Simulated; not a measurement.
# Al₄C₃: ideal shear of a crystal plane

Level of theory: DFT PBE, scalar-relativistic, plane waves, PAW. The runs took a 420 eV cutoff, a Γ-centred 9×9×2 mesh and Gaussian smearing (0.05 eV). No spin polarisation. Energies are free energies at this smearing, counted from the undisturbed cell; pressure is positive in compression.

The undisturbed cell (relaxed at this level; it needn't be the usual structure):

```xyz
14
Lattice="-1.6774 -2.9053 0.0000 1.6774 -2.9053 0.0000 0.0000 1.9368 16.7486" Properties=species:S:1:pos:R:3 pbc="T T T"
Al    0.0000   -0.2259   15.7854
Al    0.0000   -4.0996    7.4111
Al    0.0000   -0.2259    1.2987
Al    0.0000   -2.1628    9.6730
Al    0.0000   -0.2259    5.4085
Al    0.0000   -2.1628   13.7829
Al    0.0000   -2.1628    3.1466
Al    0.0000   -4.0996   11.5210
C     0.0000   -2.1628    0.9643
C     0.0000   -4.0996    9.3386
C     0.0000   -0.2259    3.4810
C     0.0000   -2.1628   11.8554
C     0.0000   -2.1628    6.4098
C     0.0000   -4.0996   14.7842
```

The cut lies on the cell's a–b face, a (0 0 1) plane (indices in the standard cell, whose axes needn't be the Cartesian ones shown) of area 9.75 Å², between layers 1.93 Å apart. Vector c is tilted by f times 1·a + 1·b (length 5.811 Å) with the atoms' Cartesian places fixed: one unrelaxed fault a cell. The traction is dγ/du, the slope of γ against the slip u in Å.

| f | γ (mJ/m²) | traction (GPa) |
| --- | --- | --- |
| 0.0000 | 0 | 0.0 |
| 0.0833 | 401 | 16.8 |
| 0.1667 | 1523 | 27.0 |
| 0.2500 | 2704 | 18.9 |
| 0.3333 | 3171 | 0.0 |
| 0.4167 | 2824 | -11.5 |
| 0.5000 | 2384 | -3.8 |
| 0.5833 | 2536 | 8.5 |
| 0.6667 | 2848 | 0.0 |
| 0.7500 | 2361 | -18.6 |
| 0.8333 | 1294 | -22.9 |
| 0.9167 | 356 | -14.2 |

Question: Read off the first barrier and the stress needed to climb it, and compare with Frenkel's sinusoid.

Answer: The first sampled maximum lies at f = 0.333, a slip of 1.94 Å, with γ ≈ 3171 mJ/m², which stands in for the unstable fault energy γ_us, and the steepest sampled slope before it is 27.0 GPa. A sinusoid γ = γ_us sin²(πu/λ) with its maximum there has λ = 3.87 Å and a largest slope πγ_us/λ = 25.7 GPa (1 mJ/m² per Å = 0.01 GPa). The stand-in is too high: a rotation axis of order three or more passes through this point, so the curvature is the same in every direction of the plane and the point is a peak of the γ-surface, which slip goes round.

Question: Is there a metastable fault on this line?

Answer: The samples dip to a local minimum of 2384 mJ/m² at f = 0.500. It lies off the rotation axes, between two maxima that lie on them, so it is most likely the pass between two peaks of the γ-surface: a saddle for slip across the line, a better estimate of γ_us, and no metastable fault.

The cut is rigid; relaxing the faces lowers these energies and usually the stresses.

Cost: 12 runs of about 2.3 core-minutes in all, on Intel Xeon Platinum 8581C (Emerald Rapids) (shared hosts).